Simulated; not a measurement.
## Sr2IN: what symmetry allows forces and stress to be

```yaml
crystal:
  lattice:
    - [2.00766, 1.15912, 8.40764]
    - [-2.00766, 1.15912, 8.40764]
    - [0.00000, -2.31824, 8.40764]
  atoms:
    - { symbol: Sr, position: [0.27824, 0.27824, 0.27824] }
    - { symbol: Sr, position: [0.72176, 0.72176, 0.72176] }
    - { symbol: I, position: [0.00000, 0.00000, 0.00000] }
    - { symbol: N, position: [0.50000, 0.50000, 0.50000] }
```

Method: DFT PBEsol, scalar-relativistic, plane waves, PAW.

Plane waves to 420 eV, a k mesh through Γ of 12×12×12 on the computed 4-atom cell and Gaussian smearing (0.10 eV); no spin polarisation.

This distorted cell has space group R-3m, with 12 operations.

**Question.** Without a calculation: in which directions can each atom feel a force?

**Answer.** A force must be left unchanged by every operation that keeps its atom in place, so it lies in the space that those operations leave fixed. Atoms that the group maps onto each other feel forces of one size.
```csv
atom,site symmetry,operations at the site,equivalent to atom,allowed force (Cartesian)
Sr1,3m,6,1,"along (0.00, 0.00, 1.00)"
Sr2,3m,6,1,"along (0.00, 0.00, 1.00)"
I3,-3m,12,3,none
N4,-3m,12,4,none
```

That leaves 1 independent force component of 12. A relaxation in this cell that keeps the symmetry moves the atoms in these directions alone.

**Question.** And the stress tensor?

**Answer.** It must be invariant under the point group, which leaves 2 independent components: yz, xz, xy vanish; xx = yy.

**Question.** Do the computed values obey this?

**Answer.** Yes. Forces (eV/Å):
```
Sr1  0.000  0.000 -7.014
Sr2  0.000  0.000  7.014
I3   0.000  0.000  0.000
N4   0.000  0.000  0.000
```

Stress (GPa, compression positive, xx yy zz yz xz xy): 22.21 22.21 9.17 0.00 0.00 0.00. The program imposes the same operations on density, forces and stress, so this confirms the analysis and is no independent test of the calculation.

Cost: the PBEsol single point behind this (4 atoms in its input) needed 43 s of wall time on one thread (processor not recorded). The command was `dft run input.yaml --threads 1 --pin off --max-ram 1331MiB --backend cpu --events-out ev --progress --plain --runs-dir out`. The program was a development build.
